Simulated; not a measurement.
Runs of the program on Sb6O. The cell holds a slab with vacuum, 14 atoms: a = 6.320 Å, b = 8.938 Å, c = 23.704 Å, α = 90.00°, β = 90.00°, γ = 90.00°.

```tsv
level	cutoff (eV)	gap on the mesh (eV)	largest force (eV/Å)	work function (eV)
LDA	420	none	0.79	(b)
BLYP	420	none	2.75	5.02
RPBE	420	none	2.52	5.08
r2SCAN	500	none	1.50	(c)
PBEsol	420	none	1.37	5.23
revPBE	420	none	(a)	5.08
PBE	420	none	2.07	5.19
```

Alike in all rows: task projected density of states; potentials or basis built-in PAW; no spin polarisation; cell O2 (upright) over a hollow site of the (1 1 0) slab of Sb, cut from the database cell, not relaxed; k mesh 4 × 3 × 1; smearing fermi-dirac 0.05 eV.

Task: Estimate the missing entries.

Result: (a) 2.40; (b) 5.47; (c) 5.35.

Caveats: the density of states is complete only up to the lowest level of the last band computed; the PAW data sets come from PBE, with cores solved anew for the run's functional, which leaves a small shift of forces and pressure (some runs); the potentials were made for another functional, which shifts forces and pressure (some runs).

A k mesh can miss the band edges, and the runs leave out spin-orbit coupling on Sb.

A gap of «none» marks a metal or a gap under the smearing width.

Not every run made on this cell is shown here.

Timing: 7 timed runs behind this (inputs of 14 atoms) needed 1.9 to 3.5 min of wall time each (median 2 min), on 4 threads of Arm Neoverse V2. Launch command: `dft run input.yaml --threads 4 --pin off --max-ram 11264MiB --backend cpu --events-out ev --progress --plain --runs-dir out`. The hosts were shared, so the times are rough. The program was a development build.
